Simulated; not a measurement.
## How much do the gradients of WCl6 with hydrogen replacing Cl depend on the method?

Cell: a supercell of WCl6 (space group R-3) built from an entry of the Crystallography Open Database (COD), with the ions relaxed around the defect (PBE).

```cif
data_structure
_symmetry_space_group_name_H-M 'P 1'
_symmetry_Int_Tables_number 1
_cell_length_a 8.9628
_cell_length_b 8.9628
_cell_length_c 8.9628
_cell_angle_alpha 85.570
_cell_angle_beta 85.570
_cell_angle_gamma 85.570
_cell_volume 713.86
loop_
_atom_site_label
_atom_site_type_symbol
_atom_site_fract_x
_atom_site_fract_y
_atom_site_fract_z
_atom_site_occupancy
W1 W 0.99749 0.00310 0.00286 1
W2 W 0.50306 0.49531 0.98598 1
W3 W 0.49820 0.99745 0.50304 1
W4 W 0.00368 0.50272 0.50047 1
H5 H 0.44761 0.55249 0.16241 1
Cl6 Cl 0.92361 0.08022 0.23767 1
Cl7 Cl 0.93166 0.57923 0.73642 1
Cl8 Cl 0.42508 0.07459 0.73818 1
Cl9 Cl 0.23891 0.42928 0.57689 1
Cl10 Cl 0.73318 0.92513 0.58125 1
Cl11 Cl 0.72453 0.43246 0.09105 1
Cl12 Cl 0.23252 0.93086 0.08069 1
Cl13 Cl 0.57604 0.23103 0.42675 1
Cl14 Cl 0.08092 0.73740 0.42676 1
Cl15 Cl 0.07343 0.23852 0.92915 1
Cl16 Cl 0.57000 0.73509 0.94174 1
Cl17 Cl 0.57881 0.41425 0.74896 1
Cl18 Cl 0.07165 0.92578 0.76822 1
Cl19 Cl 0.07611 0.42546 0.26558 1
Cl20 Cl 0.57014 0.91667 0.26912 1
Cl21 Cl 0.76815 0.57645 0.42556 1
Cl22 Cl 0.26315 0.07229 0.42712 1
Cl23 Cl 0.26403 0.57696 0.93670 1
Cl24 Cl 0.76235 0.07513 0.92547 1
Cl25 Cl 0.42112 0.76218 0.57545 1
Cl26 Cl 0.92625 0.26778 0.57382 1
Cl27 Cl 0.92124 0.76786 0.07623 1
Cl28 Cl 0.41709 0.27432 0.08645 1
```

Atoms are numbered from 1 in the order listed; like atoms form one site, named after its first atom.

First run. Level of theory: DFT, PBE, plane waves and PAW, scalar-relativistic, 420 eV cutoff, Γ-centred 2×2×2 k-points, Fermi–Dirac smearing 0.01 eV.

```json
{"site": "W1", "atom": "1", "V_zz (10²¹ V/m²)": "-0.34", "η": "0.32"}
{"site": "W2", "atom": "2", "V_zz (10²¹ V/m²)": "-23.2", "η": "0.01"}
{"site": "W3", "atom": "3", "V_zz (10²¹ V/m²)": "-0.66", "η": "0.32"}
{"site": "W4", "atom": "4", "V_zz (10²¹ V/m²)": "0.65", "η": "0.14"}
{"site": "H", "atom": "5", "V_zz (10²¹ V/m²)": "1.01", "η": "0.00"}
{"site": "Cl11", "atom": "11", "V_zz (10²¹ V/m²)": "10.27", "η": "0.35"}
{"site": "Cl12", "atom": "12", "V_zz (10²¹ V/m²)": "9.75", "η": "0.05"}
{"site": "Cl13", "atom": "13", "V_zz (10²¹ V/m²)": "9.42", "η": "0.12"}
{"site": "Cl16", "atom": "16", "V_zz (10²¹ V/m²)": "10.22", "η": "0.36"}
{"site": "Cl17", "atom": "17", "V_zz (10²¹ V/m²)": "1.69", "η": "0.36"}
{"site": "Cl21", "atom": "21", "V_zz (10²¹ V/m²)": "9.57", "η": "0.07"}
{"site": "Cl23", "atom": "23", "V_zz (10²¹ V/m²)": "10.29", "η": "0.40"}
{"site": "Cl26", "atom": "26", "V_zz (10²¹ V/m²)": "9.78", "η": "0.02"}
{"site": "Cl28", "atom": "28", "V_zz (10²¹ V/m²)": "10.38", "η": "0.29"}
```

Second run. The same atoms and settings, except that the functional is r2SCAN and the cutoff is 500 eV.

Task: Given the first result, estimate the second.

Result: 

```csv
site,atom,V_zz,η,change of V_zz
W1,1,-0.32,0.23,+0.02
W2,2,-22.2,0.01,+1.02
W3,3,-0.66,0.26,0.00
W4,4,0.61,0.18,-0.04
H,5,0.98,0.00,-0.03
Cl11,11,10.63,0.33,+0.36
Cl12,12,10.13,0.04,+0.38
Cl13,13,9.83,0.10,+0.41
Cl16,16,10.57,0.35,+0.35
Cl17,17,2.03,0.25,+0.34
Cl21,21,9.98,0.06,+0.41
Cl23,23,10.62,0.39,+0.33
Cl26,26,10.16,0.02,+0.38
Cl28,28,10.72,0.29,+0.34
```

The largest change of V_zz is on W2, from -23.2 to -22.2. In per cent, |V_zz| changes by -6 to 0 on W, -3 on H, +3 to +20 on Cl (all sites that start above 0.5). The table leaves out 14 of the 28 sites, with |V_zz| up to 10.42; their tensors move by 0.38 at most along any direction. The statements above cover all sites.

The defect repeats with the cell of 28 atoms, so it feels its images: sites between two images don't show the values beside a lone defect, and zeros or small values of η there can come from the images' arrangement. Cl and W carry a gradient in the pure host already, so the values there aren't the defect's effect alone. Without spin–orbit coupling the gradients at and beside W can be off by some per cent, at some sites by more.

Cost: of two timed runs behind this (inputs of 28 atoms), the shorter took 3.7 min of wall time and the longer 7.8 min, on one thread of Arm Neoverse V1. Launch command: `dft run input.yaml --threads 1 --pin off --max-ram 3072MiB --backend cpu --events-out ev --progress --plain --runs-dir out`. The machines were shared, and the program was a development build.
